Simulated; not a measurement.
The system is In2Au.

```
Au In
1.0
     0.00000    3.25100    3.25100
     3.25100    0.00000    3.25100
     3.25100    3.25100    0.00000
Au In
1 2
Direct
  0.00000 0.00000 0.00000
  0.75000 0.75000 0.75000
  0.25000 0.25000 0.25000
```

Program: an electronic-structure code. Alike in all runs: task projected density of states; potentials or basis built-in PAW; no spin polarisation; cell as given; k mesh 4 × 4 × 4; smearing fermi-dirac 0.05 eV; the mesh is coarse, so values aren't converged.

Problem. Order these runs on this cell by their pressure, lowest first.
A. level LDA; cutoff (eV) 420
B. level HSE06; cutoff (eV) 420
C. level r2SCAN0; cutoff (eV) 500

Solution. A (-1.2 GPa), C (1.4 GPa), B (3.1 GPa).

Caveats: all runs use coarse meshes; the PAW data sets come from PBE, with cores solved anew for the run's functional, which leaves a small shift of forces and pressure; the thresholds are loose for stress (some runs).

Run times: 3 timed runs behind this (inputs of 3 atoms) took 1.5 to 28 s of wall time each, on 2 threads of Arm Neoverse V1. The hosts were shared with other jobs. The program was a development build.
